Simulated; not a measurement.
A 3-atom cell of Na2Se started from a crystallographic database at its r2SCAN geometry, run at 2 levels of theory. (Simulation; spin polarisation is off.)

The DDH-PBE0 input:
```yaml
crystal:
  lattice:
    - [0.0, 3.3909887164, 3.3909887164]
    - [3.3909887164, 0.0, 3.3909887164]
    - [3.3909887164, 3.3909887164, 0.0]
  atoms:
    - { symbol: Na, position: [0.25, 0.25, 0.25] }
    - { symbol: Na, position: [0.75, 0.75, 0.75] }
    - { symbol: Se, position: [0.0, 0.0, 0.0] }
  host: atoms
kpoints:
  mp_grid: { grid: [4, 4, 4] }
  band_path:
    path:
      - [0.0, 0.0, 0.0]
      - [0.5, 0.0, 0.5]
      - [0.625, 0.25, 0.625]
      - [0.375, 0.375, 0.75]
      - [0.5, 0.5, 0.5]
      - [0.5, 0.25, 0.75]
    npoints: 1
hamiltonian:
  xc:
    exchange: pbe
    correlation: pbe
    exx: { coeff: inverse_dielectric }
scf:
  occupations: { method: fixed }
  n_extra_bands: 4
output:
  forces: true
  stress: true
  eigenvalues: true
```

Main results, then, where recorded, the levels near the gap in eV from the Fermi energy (columns number the bands from 0), one row a point of the path (Γ, X, U, K, L, W):
```
Crystal: 3 atoms, lattice volume = 77.985 Å³
Symmetry: 48 space group operations
Space group: Fm-3m (ITA 225)
```
```
ε∞ on k-mesh 4×4×4 of a primitive cell: xx 3.9030, yy 3.9030, zz 3.9030; 3/Tr ε∞, of that cell with its empty space = 0.256212929113461
Basis set: ecut = 420 eV, 1471 PW (Γ)
Bands: 21, of which v1, the nominal top of the filled ones, is band 17 counted from 1 (16 counted from 0)
k-points: 8 of 64
hybrid outer 1: dexx = +7.490e-3 eV, tail = 5.72e-5 eV
hybrid outer 2: dexx = +7.646e-7 eV, tail = 3.85e-8 eV, Δε = 3.77e-3 eV
Free energy (F): -8447.409063 eV
Fermi energy:    1.724777 eV
--- Stress (GPa, compression-positive) ---
        0.202459       0.000000       0.000000
        0.000000       0.202459       0.000000
        0.000000       0.000000       0.202459
  P = ⅓ Tr σ = 0.2025 GPa (2.025 kbar)
```
```tsv
band_14	band_15	band_16	band_17	band_18	band_19
0.000	0.000	0.000	3.699	8.906	8.906
-1.735	-0.592	-0.592	5.044	7.138	10.356
-1.464	-1.125	-0.458	5.791	7.766	9.557
-1.464	-1.125	-0.458	5.791	7.766	9.557
-1.929	-0.183	-0.183	5.941	8.087	8.344
-1.228	-1.228	-0.721	6.161	8.438	8.673
```

DDH-PBE0 gives a direct gap of 3.70 eV at Γ.

Question: Another run on the same cell gave
```
Basis set: ecut = 420 eV, 1471 PW (Γ)
Bands: 21, of which v1, the nominal top of the filled ones, is band 17 counted from 1 (16 counted from 0)
k-points: 8 of 64
hybrid outer 1: dexx = +3.526e-1 eV, tail = 9.60e-3 eV
hybrid outer 2: dexx = +2.611e-4 eV, tail = 6.19e-5 eV, Δε = 9.10e-2 eV
hybrid outer 3: dexx = +1.144e-6 eV, tail = 2.00e-7 eV, Δε = 2.64e-3 eV
hybrid outer 4: dexx = +7.976e-9 eV, tail = 5.91e-9 eV, Δε = 1.23e-4 eV, ΔF = 1.45e-17 eV/Å
Free energy (F): -8387.908428 eV
Fermi energy:    -0.267214 eV
--- Stress (GPa, compression-positive) ---
        1.888743       0.000000       0.000000
        0.000000       1.888743       0.000000
        0.000000       0.000000       1.888743
  P = ⅓ Tr σ = 1.8887 GPa (18.887 kbar)
```
```tsv
band_14	band_15	band_16	band_17	band_18	band_19
0.000	0.000	0.000	8.829	14.435	14.435
-2.040	-0.730	-0.730	9.853	12.551	16.409
-1.717	-1.320	-0.561	10.695	13.267	15.418
-1.717	-1.320	-0.561	10.695	13.267	15.418
-2.278	-0.226	-0.226	11.332	13.329	13.634
-1.442	-1.442	-0.845	11.053	13.920	14.338
```
Which level of theory gave it?

Answer: It is Hartree-Fock, judged by the exchange loop and the size of the gap (a near hybrid could fit too), on 4×4×4; the blocks that differ from the first input, but for the band path:
```yaml
hamiltonian:
  xc: hf
```
(crystal.host left out)
With Hartree-Fock the gap is 8.83 eV and direct, at Γ. At this geometry Hartree-Fock finds +1.9 GPa, compression counted positive: its own equilibrium volume is larger. The stress of a hybrid is loosely converged here.

Totals of different functionals can't be compared.

Spin-orbit coupling is left out.

The meshes of the hybrids are coarse, so their gaps aren't converged to the digits shown.

Time and hardware: 6 timed runs behind this (inputs of 3 atoms) took 3.8 to 76 s of wall time each (median 32 s), on 2 threads (processor not recorded). For example: PBE band structure, 3.8 s; PBE relaxation, 5.8 s; r2SCAN relaxation, 14 s. Launch command: `dft run input.yaml --threads 2 --pin off --max-ram 2211MiB --backend cpu --events-out ev --progress --plain --runs-dir out`. Each time covers all that its run computed. The program was a development build.
